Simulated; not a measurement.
## SnCl: what symmetry allows forces and stress to be

```xyz
4
Lattice="3.2666 0.0000 0.0000 -1.6333 3.1831 -0.0690 0.0000 -0.2291 10.0326" Properties=species:S:1:pos:R:3 pbc="T T T"
Sn    0.0000    1.9672    3.3678
Sn    1.6333    0.6596    7.9089
Cl    0.0000    2.2904    0.6508
Cl    1.6333    1.0480    5.4917
```

These are results of an electronic-structure code, DFT PBEsol, scalar-relativistic, plane waves, PAW, not measurements.

Plane waves to 420 eV, a k mesh through Γ of 12×12×4 on the computed 4-atom cell and Gaussian smearing (0.10 eV); no spin polarisation.

This distorted cell has space group Cm, with 2 operations.

Without a calculation: in which directions can each atom feel a force?

A force must be left unchanged by every operation that keeps its atom in place, so it lies in the space that those operations leave fixed. Atoms that the group maps onto each other feel forces of one size.
| atom | site symmetry | operations at the site | equivalent to atom | allowed force (Cartesian) |
| --- | --- | --- | --- | --- |
| Sn1 | m | 2 | 1 | in the plane normal to (1.00, 0.00, 0.00) |
| Sn2 | m | 2 | 2 | in the plane normal to (1.00, 0.00, 0.00) |
| Cl3 | m | 2 | 3 | in the plane normal to (1.00, 0.00, 0.00) |
| Cl4 | m | 2 | 4 | in the plane normal to (1.00, 0.00, 0.00) |

That leaves 8 independent force components of 12, tied by 2 conditions that the forces sum to zero, so 6 remain. A relaxation in this cell that keeps the symmetry moves the atoms in these directions alone.

And the stress tensor?

It must be invariant under the point group, which leaves 4 independent components: xz, xy vanish.

Do the computed values obey this?

Yes. Forces (eV/Å):
```
Sn1  0.000  0.278 -2.210
Sn2  0.000 -0.075  1.847
Cl3  0.000 -0.088  0.316
Cl4  0.000 -0.115  0.047
```

Stress (GPa, compression positive, xx yy zz yz xz xy): 1.25 -2.06 1.89 -0.81 0.00 0.00. The program imposes the same operations on density, forces and stress, so this confirms the analysis and is no independent test of the calculation.

Time and hardware: the PBEsol single point behind this (4 atoms in its input) took 81 s of wall time on one thread (processor not recorded). Command: `dft run input.yaml --threads 1 --pin off --max-ram 1331MiB --backend cpu --events-out ev --progress --plain --runs-dir out`. The program was a development build.
